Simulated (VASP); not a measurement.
LiTaO3, 10 atoms in the cell. The structure is trigonal, space group R3c (No. 161). Conventional cell: a = 5.139 Å, b = 5.139 Å, c = 13.774 Å, α = 90.00°, β = 90.00°, γ = 120.00°. Li (site symmetry 3) is surrounded by 6 O at 2.03 to 2.29 Å. Ta (site symmetry 3) is surrounded by 6 O at 1.92 to 2.06 Å. O (site symmetry 1) has 2 Ta at 1.92 to 2.06 Å and 1 Li at 2.03 Å as nearest neighbours. 

| Quantity | Value |
| --- | --- |
| Program | VASP 6.6.1 |
| Task | relaxation of cell and atoms |
| Functional | PBEsol |
| Potentials or basis | VASP PAW PBE potentials, release 64 (Li_sv, Ta_pv, O) |
| Cutoff | 600 eV |
| k mesh | 6 × 6 × 6 |
| Occupations | gaussian, width 0.03 eV |
| Spin | no spin polarisation |
| Further INCAR settings | ALGO = Normal; EDIFF = 1e-07; IBRION = 2; EDIFFG = -0.005; NSW = 90; ISIF = 3 |

Potentials or basis: VASP PAW PBE potentials, release 64 (Li_sv, Ta_pv, O).

The run is started by

```sh
$ cat potpaw_PBE.64/Li_sv/POTCAR potpaw_PBE.64/Ta_pv/POTCAR potpaw_PBE.64/O/POTCAR > POTCAR
$ mpirun -np 4 vasp_std > vasp.out
```

Hardware: 4 MPI ranks on Intel(R) Xeon(R) Platinum 8375C CPU @ 2.90GHz (Ice Lake), on a shared host.

How long does it take, and how much memory?

Wall time 8.6 min on 4 MPI ranks on Intel(R) Xeon(R) Platinum 8375C CPU @ 2.90GHz (Ice Lake), with other jobs on the host, peak memory 0.43 GiB a rank. Counts: scf iterations 58, k points 32, ion steps 9.
